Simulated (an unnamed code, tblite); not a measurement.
## A script for K₂H₄Pt (GFN2-xTB)

These are simulated results from tblite 0.8.0, not measurements. The cell began as a database structure and was relaxed with r2SCAN in plane waves (unnamed code). It may be hypothetical. All runs are without spin polarisation.

It is tetragonal, I4/mmm (No. 139); a = 5.746 Å, c = 7.704 Å in the conventional setting, 18.17 Å³ an atom. K is surrounded by 8 H at 2.83 Å; H is surrounded by 1 Pt at 1.65 Å and 4 K at 2.83 Å; Pt is surrounded by 4 H at 1.65 Å.

tblite solves periodic systems at the zone centre alone, so the script builds a cluster of 2×2×2 conventional cells (112 atoms), which folds in a coarse mesh of k points.

The script, run.py:

```python
import json
from ase import Atoms
from ase.build import make_supercell
from ase.units import Bohr, GPa, Hartree
from tblite.interface import Calculator

atoms = Atoms(['K', 'K', 'H', 'H', 'H', 'H', 'Pt'],
              cell=[[-2.87310421, 2.87310421, 3.85185664], [2.87310421, -2.87310421, 3.85185664], [2.87310421, 2.87310421, -3.85185664]],
              scaled_positions=[[0.25, 0.75, 0.5], [0.75, 0.25, 0.5], [0.202851132, 0.797148868, 0.0], [0.202851132, 0.202851132, 0.405702263], [0.797148868, 0.202851132, 0.0], [0.797148868, 0.797148868, 0.594297737], [0.0, 0.0, 0.0]],
              pbc=True)
cluster = make_supercell(atoms, [[0, 2, 2], [2, 0, 2], [2, 2, 0]])
calc = Calculator('GFN2-xTB', cluster.numbers, cluster.positions / Bohr, lattice=cluster.cell[:] / Bohr, periodic=cluster.pbc)
calc.set('temperature', 0.02 / Hartree)
calc.set('max-iter', 150)
res = calc.singlepoint()
levels = res.get('orbital-energies') * Hartree
nv = round(res.get('orbital-occupations').sum() / 2)
cells = len(cluster) // len(atoms)
out = {'energy_per_cell': res.get('energy') * Hartree / cells, 'homo': levels[nv - 1], 'lumo': levels[nv],
       'stress': (-res.get('virial') * Hartree / cluster.get_volume() / GPa).tolist(), 'charges': res.get('charges')[:len(atoms)].tolist(), 'electrons': 2 * nv / cells}
json.dump(out, open('results.json', 'w'))
for key, value in out.items():
    print(key, value)
```

Command: `python run.py`.

Output:

```
------------------------------------------------------------
  cycle        total energy    energy error   density error
------------------------------------------------------------
      1     -110.0724979245  -1.1036210E+02   7.9616281E-01
      2     -114.0053445563  -3.9328466E+00   4.5396413E-01
      3     -114.8437634532  -8.3841890E-01   8.8644104E-01
      4     -115.0380775771  -1.9431412E-01   3.4551352E-01
      5     -114.4270449777   6.1103260E-01   5.0928966E-01
      6     -114.6062057586  -1.7916078E-01   4.8059370E-01
      7     -114.3188495022   2.8735626E-01   4.6419340E-01
      8     -114.7362091502  -4.1735965E-01   4.0491039E-01
      9     -114.7905241673  -5.4315017E-02   3.8219776E-01
     10     -114.8737479055  -8.3223738E-02   3.3479668E-01
     11     -114.8778940024  -4.1460968E-03   2.9887197E-01
     12     -114.9887639353  -1.1086993E-01   2.6929608E-01
     13     -115.0827937809  -9.4029846E-02   2.2554807E-01
     14     -115.0697045600   1.3089221E-02   1.6851039E-01
     15     -115.0342967910   3.5407769E-02   9.7491768E-02
     16     -115.1170068485  -8.2710057E-02   5.4826021E-02
     17     -115.1462368361  -2.9229988E-02   1.3830906E-01
     18     -115.1145336654   3.1703171E-02   1.7336935E-01
     19     -115.0095399148   1.0499375E-01   6.4738583E-02
     20     -114.8484678374   1.6107208E-01   2.2764870E-01
     21     -115.1096911630  -2.6122333E-01   8.3049343E-02
     22     -114.8509110655   2.5878010E-01   2.5014673E-01
     23     -114.7164546033   1.3445646E-01   3.5443768E-01
     24     -114.8518633125  -1.3540871E-01   3.5830635E-01
     25     -114.9369702758  -8.5106963E-02   3.1690743E-01
     26     -114.9628833433  -2.5913068E-02   2.7750553E-01
     27     -115.0085591162  -4.5675773E-02   2.4552289E-01
     28     -115.0562395628  -4.7680447E-02   1.3329284E-01
     29     -114.9963316760   5.9907887E-02   1.1180380E-01
     30     -115.1446173244  -1.4828565E-01   3.4684638E-02
     31     -115.1653556849  -2.0738361E-02   3.5923472E-02
     32     -115.1616778776   3.6778074E-03   4.8289487E-02
     33     -115.1610258271   6.5205043E-04   5.1922880E-02
     34     -115.1647791279  -3.7533008E-03   6.2165364E-02
     35     -115.1544774724   1.0301655E-02   7.8763497E-02
     36     -115.1565764855  -2.0990131E-03   7.9021422E-02
     37     -115.1624948048  -5.9183193E-03   5.2012806E-02
     38     -115.1641125319  -1.6177271E-03   4.0676147E-02
     39     -115.1634218634   6.9066843E-04   4.0942277E-02
     40     -115.1634302352  -8.3717559E-06   3.6652853E-02
     41     -115.1675522811  -4.1220459E-03   3.2688004E-02
     42     -115.1655967201   1.9555610E-03   3.5054866E-02
     43     -115.1697209688  -4.1242487E-03   2.7100358E-02
     44     -115.1699268069  -2.0583810E-04   2.7141427E-02
     45     -115.1702745518  -3.4774491E-04   2.6822178E-02
     46     -115.1713046037  -1.0300519E-03   3.4013061E-02
     47     -115.1725756180  -1.2710144E-03   2.7648201E-02
     48     -115.1734803169  -9.0469884E-04   2.3418307E-02
     49     -115.1741806300  -7.0031316E-04   2.2705149E-02
     50     -115.1749288801  -7.4825006E-04   1.9183720E-02
     51     -115.1751757175  -2.4683739E-04   1.7162067E-02
     52     -115.1750889063   8.6811192E-05   1.7001272E-02
     53     -115.1753831424  -2.9423611E-04   1.2967020E-02
     54     -115.1762191649  -8.3602252E-04   8.2599779E-03
     55     -115.1766307053  -4.1154037E-04   5.5400043E-03
     56     -115.1768926609  -2.6195559E-04   3.1166516E-03
     57     -115.1769768179  -8.4156999E-05   2.9321139E-03
     58     -115.1769865948  -9.7768936E-06   3.0672213E-03
     59     -115.1769848580   1.7368014E-06   3.1508699E-03
     60     -115.1770339184  -4.9060373E-05   4.5864278E-03
     61     -115.1770452812  -1.1362814E-05   4.4216130E-03
     62     -115.1770518025  -6.5213442E-06   3.0377191E-03
     63     -115.1770669981  -1.5195563E-05   2.4176919E-03
     64     -115.1770840903  -1.7092205E-05   2.3501390E-03
     65     -115.1770834507   6.3955707E-07   2.3526770E-03
     66     -115.1770652786   1.8172143E-05   2.4466858E-03
     67     -115.1770861389  -2.0860340E-05   1.9513440E-03
     68     -115.1771295031  -4.3364192E-05   1.4791441E-03
     69     -115.1771892384  -5.9735332E-05   1.2028924E-03
     70     -115.1772008188  -1.1580363E-05   1.1192979E-03
     71     -115.1771997727   1.0460540E-06   1.1956524E-03
     72     -115.1772019378  -2.1650146E-06   1.2757375E-03
     73     -115.1772137227  -1.1784938E-05   7.9513881E-04
     74     -115.1772201120  -6.3892934E-06   4.6052938E-04
     75     -115.1772210328  -9.2078425E-07   4.2708759E-04
     76     -115.1772214748  -4.4205065E-07   3.7619457E-04
     77     -115.1772239371  -2.4622990E-06   2.8616575E-04
     78     -115.1772248483  -9.1120290E-07   3.7512866E-04
     79     -115.1772249037  -5.5383467E-08   5.2293993E-04
     80     -115.1772254765  -5.7282050E-07   3.9380195E-04
     81     -115.1772253560   1.2053336E-07   4.3844282E-04
     82     -115.1772252911   6.4904327E-08   3.6949231E-04
     83     -115.1772250882   2.0294621E-07   2.0925941E-04
     84     -115.1772251034  -1.5262913E-08   2.1027108E-04
     85     -115.1772253657  -2.6227933E-07   2.2607527E-04
     86     -115.1772253948  -2.9103205E-08   2.2231306E-04
     87     -115.1772252973   9.7487643E-08   2.6574206E-04
     88     -115.1772248827   4.1456582E-07   2.1930695E-04
     89     -115.1772250079  -1.2518490E-07   1.9598453E-04
     90     -115.1772253135  -3.0557096E-07   1.8596531E-04
     91     -115.1772255442  -2.3067011E-07   1.5848962E-04
     92     -115.1772255084   3.5744563E-08   1.6451741E-04
     93     -115.1772253234   1.8507225E-07   1.6736309E-04
     94     -115.1772255249  -2.0157538E-07   2.1468191E-04
     95     -115.1772260700  -5.4508253E-07   2.1800412E-04
     96     -115.1772264771  -4.0706023E-07   1.7371731E-04
     97     -115.1772266832  -2.0614783E-07   1.1606975E-04
     98     -115.1772267069  -2.3640325E-08   6.3234433E-05
     99     -115.1772267151  -8.1971763E-09   5.4886635E-05
    100     -115.1772266857   2.9385390E-08   5.3829245E-05
    101     -115.1772266845   1.2165486E-09   5.6260760E-05
    102     -115.1772267134  -2.8991948E-08   5.2485115E-05
    103     -115.1772267309  -1.7447007E-08   4.2150053E-05
    104     -115.1772267321  -1.1565078E-09   4.1186055E-05
    105     -115.1772267114   2.0604034E-08   5.0364847E-05
    106     -115.1772267174  -5.9463190E-09   5.1591394E-05
    107     -115.1772267569  -3.9525659E-08   2.9727183E-05
    108     -115.1772267732  -1.6309997E-08   2.4450770E-05
    109     -115.1772267735  -2.7128522E-10   2.3796264E-05
    110     -115.1772267678   5.7240044E-09   3.9443104E-05
    111     -115.1772267370   3.0778281E-08   4.6023501E-05
    112     -115.1772267661  -2.9102011E-08   2.6834818E-05
    113     -115.1772267828  -1.6691146E-08   1.8160876E-05
------------------------------------------------------------

energy_per_cell -195.8832487001641
homo -9.417237096293432
lumo -9.417232590151716
stress [[-5.995499271488927, 3.8830877211054335e-06, 3.224311872642747e-06], [3.883087721203922e-06, -5.995499270484965, 3.2245770862002412e-06], [3.224311872680863e-06, 3.2245770861715497e-06, -0.4960745820577483]]
charges [0.7433116062173093, 0.743311223598794, -0.14083704485480553, -0.1408310712904819, -0.14083701680013272, -0.1408408082034598, -0.9232838554471844]
electrons 16.0
```

The cycle table is in hartree for the whole cluster, and the lines after it are in eV (the energy for one cell). The printed stress is in GPa and positive in compression, and the pressure is its mean diagonal.

GFN2-xTB gives no gap at the points read. On the same cell, plane-wave PBE (unnamed code, 6×6×6 k points and the special points) gives a gap of 2.67 eV and r2SCAN a gap of 3.02 eV; on shared hosts these took about 6.5 and 16 core-seconds on the 7-atom cell. Spin-orbit coupling, left out in all these runs, can cut or reorder the gap by tenths of an eV, up to about 1 eV with Pb or Bi. This method closes a gap that PBE finds, a failure in kind.

The same script was run on cells scaled at fixed shape and fractional coordinates:

```tsv
volume (Å³/atom)	energy (meV/atom)	pressure (GPa, positive in compression)	gap (eV)
15.99	-37.7	-0.94	0.00
17.08	-24.1	-2.86	0.00
18.17	0.0	-4.16	0.00
19.26	31.8	-5.16	0.00
20.35	70.1	-6.10	0.00
```

The minimum lies beyond the smallest of these volumes.

xTB was fitted mostly to molecules, and a small cluster samples few k points, so gaps, pressures and kinks along a curve can be far from a solid's.

No spin-orbit coupling is included; it can move band edges with weight on the heavy atoms by tenths of an eV.
